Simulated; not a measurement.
# Te2Pt: LAPW beside PAW, part 2 of 2

Does the method matter for Te2Pt? The same cell, functional and mesh are run with all-electron LAPW, PAW with frozen cores and datasets made for this crystal.

DFT PBE; a database cell (COD). «Crystal datasets» are all-electron PAW datasets made for this crystal.

## (4) Datasets made for this crystal

The COD entry's cell or inner coordinates are ideal or old and differ from later refinements, so a difference from it is no clean test against experiment.

Contents of input.yaml:

```yaml
crystal:
  lattice:
    - [4.0179999686, 0.0, 0.0]
    - [-2.0089999843, 3.4796900453, 0.0]
    - [0.0, 0.0, 5.212]
  atoms:
    - { symbol: Te, position: [0.3333333333, 0.6666666667, 0.25] }
    - { symbol: Te, position: [0.6666666667, 0.3333333333, 0.75] }
    - { symbol: Pt, position: [0.0, 0.0, 0.0] }
kpoints:
  mp_grid: { grid: [12, 12, 8] }
  band_path:
    path:
      - [0.0, 0.0, 0.0]
      - [0.5, 0.0, 0.0]
      - [0.3333333333, 0.3333333333, 0.0]
      - [0.0, 0.0, 0.0]
      - [0.0, 0.0, 0.5]
      - [0.5, 0.0, 0.5]
      - [0.3333333333, 0.3333333333, 0.5]
      - [0.0, 0.0, 0.5]
      - [0.5, 0.0, 0.5]
    npoints: 8
scf:
  occupations: { method: fermi_dirac, width: 0.05 }
hamiltonian:
  xc: pbe
  pseudopotentials: { kind: all_electron, datasets: crystal }
output:
  forces: true
  stress: true
  eigenvalues: true
  efg: { contact_densities: true }
```

Log:

```text
hamiltonian.pseudopotentials.datasets: crystal makes datasets for this crystal and solves the spheres of its atoms anew in each pass: cutoff 240.0 eV, the density's 960.0 eV; for an error of 0.50 meV an atom under PBE, 1.5 meV for the cell; an energy difference from a run of another recipe may be off by several times the error for the cell, under r2SCAN by more, where some 0.1 meV an atom stays at smaller errors; Te in spheres of 1.281 Å, 6 of its electrons in bands, 10 on its site; Pt in spheres of 1.376 Å, 10 of its electrons in bands, 8 on its site; only band paths and densities of states list, in semicore columns, the levels of the semicore shells that are solved separately: 4d of Te, 5s of Pt, 5p of Pt
Te, Pt: output.efg is read without spin–orbit coupling, which moves field gradients at and beside such atoms by some per cent and up to a factor of two; PAW files take it under magnetization.noncollinear and magnetization.spin_orbit
Engine: dft
Pseudopotentials: kind: all_electron
Pseudopotential: Te, paw, valence charge 16, recommended cutoff 240 eV (normal), Koelling and Harmon's equation, gaussian nucleus
Pseudopotential: Pt, paw, valence charge 18, recommended cutoff 240 eV (normal), Koelling and Harmon's equation, gaussian nucleus
Functional definition: PBE
  parameter kappa = 0.804
  parameter beta = 0.06672455060314922
  exchange = pbe_x(kappa = kappa, mu = beta*pi^2/3)
  correlation = pbe_c(beta = beta)
Crystal: 3 atoms, lattice volume = 72.871 Å³
Basis set: ecut = 240 eV, 601 PW (Γ), exchange–correlation on 48×48×54 points (8 copies of the dense FFT grid, shifted against one another)
Bands: 15, of which v1, the nominal top of the filled ones, is band 11 counted from 1 (10 counted from 0)
Symmetry: 12 space group operations
Space group: P-3m1 (ITA 164), of the structure as read, at distance tolerance 4.2e-5 Å
k-points: 131 of 1152
Non-local potential: Te, projectors of the file, l = 0: 1, l = 1: 1
Non-local potential: Pt, projectors of the file, l = 0: 1, l = 1: 1, l = 2: 2
PAW form: soft (Blöchl's): semilocal exchange-correlation on the pseudo side does not see the compensation charge
PAW one-centre angular grid: Te, 110 points (default); XC on its mesh's 1833 points in the sphere
PAW one-centre angular grid: Pt, 590 points (default); XC on its mesh's 1817 points in the sphere
Initial density: superposition of atomic densities (neutral atoms: chi_scale 0, normalization atom)
Initial wavefunctions: pseudopotential atomic-orbital guess
Functional: x = pbe(κ = 0.804, μ = 0.2195149727645171), c = pbe(β = 0.06672455060314922)
iter 1 solved again at ethr=1.85e-2 eV; its pass at ethr=1.00e-1 eV (dr2=4.07e0 eV) is discarded
SCF iter   1: F=—  HF=-870727.554021 eV  |F-HF|=—  |Δ(HF+E_count)|=         —  Δρ=6.47e-2  dr2=3.10e0  ethr=1.85e-2  ⟨swp⟩=3.8  Hψ=12649  notcnv=0
preconditioner: auto → Kerker (q_TF=auto, 2.235 Å⁻¹)  [metal: Δε(μ)=0.039 eV  Ē_g=8.303 eV  σ=0.050 eV  W_gap=0.19  n_scr=20 (ndim 8)  ℏωp=20.4 eV  f_vac=0.000  D(μ)=1.05/eV (n_scr^D=2)]
SCF iter   2: F=—  HF=-870727.199139 eV  |F-HF|=—  |Δ(HF+E_count)|=   3.55e-1  Δρ=2.39e-2  dr2=3.33e-1  ethr=1.41e-2  ⟨swp⟩=2.8  Hψ=4041  notcnv=0
SCF iter   3: F=—  HF=-870727.099221 eV  |F-HF|=—  |Δ(HF+E_count)|=   9.99e-2  Δρ=6.01e-3  dr2=4.99e-2  ethr=1.51e-3  ⟨swp⟩=3.2  Hψ=4447  notcnv=1  defer=8
SCF iter   4: F=—  HF=-870727.100229 eV  |F-HF|=—  |Δ(HF+E_count)|=   1.01e-3  Δρ=2.21e-3  dr2=7.62e-3  ethr=2.27e-4  ⟨swp⟩=3.3  Hψ=5330  notcnv=0  defer=16
iter 5 solved again at ethr=1.41e-6 eV; its pass at ethr=3.46e-5 eV (dr2=3.10e-4 eV) is discarded
SCF iter   5: F=—  HF=-870727.102279 eV  |F-HF|=—  |Δ(HF+E_count)|=   2.05e-3  Δρ=6.06e-4  dr2=2.87e-4  ethr=1.41e-6  ⟨swp⟩=2.6  Hψ=8315  notcnv=0  defer=3
SCF iter   6: F=—  HF=-870727.102374 eV  |F-HF|=—  |Δ(HF+E_count)|=   9.46e-5  Δρ=3.73e-4  dr2=1.10e-4  ethr=1.31e-6  ⟨swp⟩=2.0  Hψ=3459  notcnv=0  defer=3
SCF iter   7: F=—  HF=-870727.102399 eV  |F-HF|=—  |Δ(HF+E_count)|=   2.52e-5  Δρ=1.18e-4  dr2=1.43e-5  ethr=5.01e-7  ⟨swp⟩=3.0  Hψ=4055  notcnv=0  defer=1
SCF iter   8: F=—  HF=-870727.102400 eV  |F-HF|=—  |Δ(HF+E_count)|=   8.81e-7  Δρ=3.14e-5  dr2=1.24e-6  ethr=6.50e-8  ⟨swp⟩=2.2  Hψ=3479  notcnv=0  defer=1
SCF iter   9: F=-870727.102400 eV  HF=-870727.102400 eV  |F-HF|=6.32e-8  |Δ(HF+E_count)|=   2.07e-7  Δρ=8.12e-6  dr2=7.99e-8  ethr=5.62e-9  ⟨swp⟩=3.0  Hψ=4202  notcnv=0  defer=1
SCF 1 converged in 9 iterations: F = -870727.102395 eV  dr2 = 7.99e-8
  Residual-converged pass: ⟨swp⟩=4.1  Hψ=5713  notcnv=0  max |occ|·‖R‖ = 6.4e-6 eV (tolerance 6.5e-6 eV)  dr2=8.40e-8  dr2_onsite=4.99e-8  max |Δocc| = 5.4e-9
NSCF: frozen V_eff on 65 k-points
SCF converged after 9 iterations
Free energy (F): -870727.102395 eV
Harris-Foulkes:  -870727.102395 eV  (|F-HF|=6.32e-8)
Internal energy: -870727.092937 eV  (E = F + TS)
E sigma→0 (E₀):  -870727.097666 eV
Entropy (-TS):   -0.009458 eV (-3.153 meV/atom)
Past the cutoff: the bands carry plane waves up to 1.75 times it, of which those up to 1.5 times it add -0.000339 eV an atom, each by itself; the spheres take 0.000367 eV an atom off the energy for waves past 1.75 times it
By the cutoff:   a pressure is off by up to 0.007 GPa (1.2 times the spheres' own share and the shells' term, over an atom's volume, and 0.004 GPa: a bound that held against runs at twice the plane waves)
Past the cutoffs: a stress includes 0.0035 GPa for waves and charges beyond them, in addition to the slope of what the spheres take
In the spheres:  the bands' charges fall short by 5.4e-7 e at most (sound up to 1e-3), those of shells solved beside the bands by 5.3e-7 e (sound up to 5e-4)
Fermi energy:    17.042292 eV
--- Per-component energies (eV) ---
  The terms above E_closure are by the made datasets' own strengths, without shells solved beside the bands.
--- Forces (eV/Å), atoms counted from 1 ---
  atom   1  Te     0.00000000    -0.00000000     0.93483120
  atom   2  Te    -0.00000000     0.00000000    -0.93483120
  atom   3  Pt    -0.00000000    -0.00000000     0.00000000
  max |Σ_I F_I| component: 9.25e-18 eV/Å
--- Stress (GPa, compression-positive) ---
        8.323456      -0.000000       0.000000
       -0.000000       8.323456      -0.000000
        0.000000      -0.000000       6.873929
  P = ⅓ Tr σ = 7.8403 GPa (78.403 kbar)
  It holds what live shells' own plane waves past their cutoff add
--- PAW observables at the nuclei: V_zz in 10²¹ V/m², potentials from the cell's mean, atoms counted from 1 ---
  atom   1  Te V_zz =    -2.022350   η = 0.0000   by run symmetry: allowed
            electrostatic potential = -8653.003658 V   contact ρ = 1468594.259786 e/Å³
  atom   2  Te V_zz =    -2.022350   η = 0.0000   by run symmetry: allowed
            electrostatic potential = -8653.003658 V   contact ρ = 1468594.259786 e/Å³
  atom   3  Pt V_zz =    +7.464859   η = 0.0000   by run symmetry: allowed
            electrostatic potential = -16116.575332 V   contact ρ = 12077623.758997 e/Å³
--- Band table (eV; the first three rows and the last of 131) ---
  k-point 0: bands = ["2.7427", "6.2621", "10.1291", "10.9394", "10.9394", "13.0015", "13.0015", "14.2610", "16.4193", "16.4193", "18.1636", "18.1636", "18.3586", "19.7245"]
  k-point 1: bands = ["2.8103", "6.0143", "10.4408", "10.9504", "10.9504", "12.9962", "12.9962", "14.2832", "16.3124", "16.3124", "17.9630", "18.3251", "18.3251", "19.8232"]
  k-point 2: bands = ["3.0038", "5.4666", "10.9772", "10.9772", "11.1544", "12.9841", "12.9841", "14.3578", "16.0949", "16.0949", "17.0849", "18.6985", "18.6985", "20.1789"]
  k-point 130: bands = ["5.1379", "5.1379", "10.7279", "10.7279", "10.7408", "12.7716", "12.7716", "12.9212", "13.2845", "14.1907", "14.1907", "19.4321", "19.4321", "22.8186"]
```

Run time: 35 s. Hardware: 1 thread, shared host.

Result: pressure 7.84 GPa; no gap; largest force 0.935 eV/Å; Vzz Te1 -2.02 (η = 0.00), Pt3 7.46 (η = 0.00) (10²¹ V/m²).

```csv
atom,contact density (e/Å³)
Te1,1468594
Pt3,1.207762e+07
```

## (5) Comparison

| method | pressure (GPa) | largest force (eV/Å) | Vzz Te1 (10²¹ V/m²) | Vzz Pt3 (10²¹ V/m²) | SCF cycles, all passes |
| --- | --- | --- | --- | --- | --- |
| LAPW | 7.84 | 0.934 | – | – | 7 |
| PAW | 7.84 | 0.936 | -2.21 | 7.23 | 6 |
| crystal datasets | 7.84 | 0.935 | -2.02 | 7.46 | 9 |

## (6) Results

This closing draws on all 2 parts.

```
           quantity                                               value
           pressure      LAPW 7.84, PAW 7.84, crystal datasets 7.84 GPa
         gap (LAPW)                                                none
      largest force  LAPW 0.934, PAW 0.936, crystal datasets 0.935 eV/Å
Bader charges (PAW)                              Te1 +0.26, Pt3 -0.52 e
```

What this shows: The pressure of 7.8 GPa pushes the cell to expand, with the atoms held in place. There is no gap at this level; the crystal is a metal here. Te 5p carries the largest share, 66 %, of the projected states within 0.3 eV of the Fermi level. The projection holds only the free atom's occupied shells (Te 5s, Te 5p, Pt 6s, Pt 5d in this range). The field gradient at Pt3, the largest by crystal datasets, is 7.23 by PAW and 7.46 by crystal datasets (10²¹ V/m²), within 5 %. No spin–orbit coupling: at heavy atoms the gradients can be off by tens of per cent for that reason. PAW lies less than 0.01 GPa from LAPW in pressure. The forces differ by at most 2 meV/Å in a component, on a largest force of 0.934 eV/Å. The price, with the outputs that each input asks for: 2.2 min for LAPW against 40 s for PAW, about 3 to one. Spin-orbit coupling is left out, though the cell holds Pt; in elements this heavy it can shift bands and gaps by tenths of an eV.
